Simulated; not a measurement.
Superlattices of relaxed bulk GaAs (P6_3mc, not its usual structure, 23.69 Å³/atom, gap on the mesh 0.18 eV) and GaP in the same structure; m/n counts planes of the exchanged element, first for GaAs. Cell and atoms are relaxed, and the formation energy counts from both relaxed end members.

Level of theory: DFT PBE, scalar-relativistic, plane waves, PAW.

Settings: cutoff 420 eV, Γ-centred mesh 12×12×2 on the computed 12-atom cell, Gaussian smearing of 0.10 eV; no spin polarisation.

Start (1/5 along [001]):

```xyz
12
Lattice="3.9093 0.0000 0.0000 -1.9546 3.3855 0.0000 0.0000 0.0000 19.3271" Properties=species:S:1:pos:R:3 pbc="T T T"
Ga    0.0000    2.2570    6.4418
Ga    1.9546    1.1285    3.2206
As    0.0000    2.2570    2.4100
P     1.9546    1.1285    5.6312
Ga    0.0000    2.2570   12.8841
Ga    1.9546    1.1285    9.6629
P     0.0000    2.2570    8.8524
P     1.9546    1.1285   12.0736
Ga    0.0000    2.2570   19.3265
Ga    1.9546    1.1285   16.1053
P     0.0000    2.2570   15.2947
P     1.9546    1.1285   18.5159
```

**Question.** Relax it.

**Answer.** The free energy falls by 5 meV/atom.

| Quantity | Value |
| --- | --- |
| formation energy (meV/atom) | 6.0 |
| volume (Å³/atom) | 21.31 |
| gap on the mesh (eV) | 0.95 |

Relaxed structure:
```yaml
crystal:
  lattice:
    - [3.90877, 0.00000, 0.00000]
    - [-1.95439, 3.38510, 0.00000]
    - [0.00000, 0.00000, 19.32979]
  atoms:
    - { symbol: Ga, position: [0.33333, 0.66667, 0.33570] }
    - { symbol: Ga, position: [0.66667, 0.33333, 0.17098] }
    - { symbol: As, position: [0.33333, 0.66667, 0.12432] }
    - { symbol: P, position: [0.66667, 0.33333, 0.29459] }
    - { symbol: Ga, position: [0.33333, 0.66667, 0.66585] }
    - { symbol: Ga, position: [0.66667, 0.33333, 0.50078] }
    - { symbol: P, position: [0.33333, 0.66667, 0.45965] }
    - { symbol: P, position: [0.66667, 0.33333, 0.62472] }
    - { symbol: Ga, position: [0.33333, 0.66667, 0.99578] }
    - { symbol: Ga, position: [0.66667, 0.33333, 0.83093] }
    - { symbol: P, position: [0.33333, 0.66667, 0.78978] }
    - { symbol: P, position: [0.66667, 0.33333, 0.95492] }
```

The run took 3 min on 2 threads of Arm Neoverse V2, on a shared host, peak memory 0.85 GiB.